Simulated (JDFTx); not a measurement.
The system is InP.

```
In P
1.0
     4.16811    0.00000    0.00000
    -2.08406    3.60969    0.00000
     0.00000    0.00000    6.83999
In P
2 2
Direct
  0.33333 0.66667 0.00020
  0.66667 0.33333 0.50020
  0.33333 0.66667 0.37480
  0.66667 0.33333 0.87480
```

Measurements of this composition are mostly on another form, of space group No. 216.

- Program: JDFTx 1.7.0 (patched build)
- Task: relaxation of cell and atoms
- Functional: PBE
- Dispersion: D2
- Potentials or basis: PseudoDojo-SR-PBE-0.5-standard
- Cutoff: 952 eV
- Density cutoff: 7619 eV
- k mesh: 6 × 6 × 3
- Occupations: fermi-dirac, width 0.05 eV
- Spin: no spin polarisation

At the start: pressure -2.0 GPa; volume 25.73 Å³/atom.

Task: Where does the relaxation end?

Result: Over 5 steps the energy falls by 5.4 meV/atom and the volume is 24.90 Å³/atom (-3.2 %); space group P6_3mc (No. 186, to 0.05 Å).

The path:
| step | energy change (eV) | largest force (eV/Å) | pressure (GPa) | volume (Å³) |
| --- | --- | --- | --- | --- |
| 1 | 0.0000 | 0.0038 | -2.01 | 102.91 |
| 2 | -0.0065 | 0.0016 | -1.70 | 102.35 |
| 3 | -0.0215 | 0.0033 | 0.07 | 99.48 |
| 4 | -0.0215 | 0.0095 | 0.00 | 99.59 |
| 5 | -0.0215 | 0.0008 | -0.01 | 99.61 |

Final structure:
```
In P
1.0
     4.12404    0.00000    0.00000
    -2.06202    3.57153    0.00000
     0.00000    0.00000    6.76262
In P
2 2
Direct
  0.33333 0.66667 0.00016
  0.66667 0.33333 0.50016
  0.33333 0.66667 0.37484
  0.66667 0.33333 0.87484
```

Run time: the PBE+D2 cell relaxation behind this (4 atoms in its input) took 7.9 min (wall time) on one thread of Arm Neoverse V2. Command: `jdftx -c 1 -i InP.in -o InP.out`. The host was shared, so the time is rough.
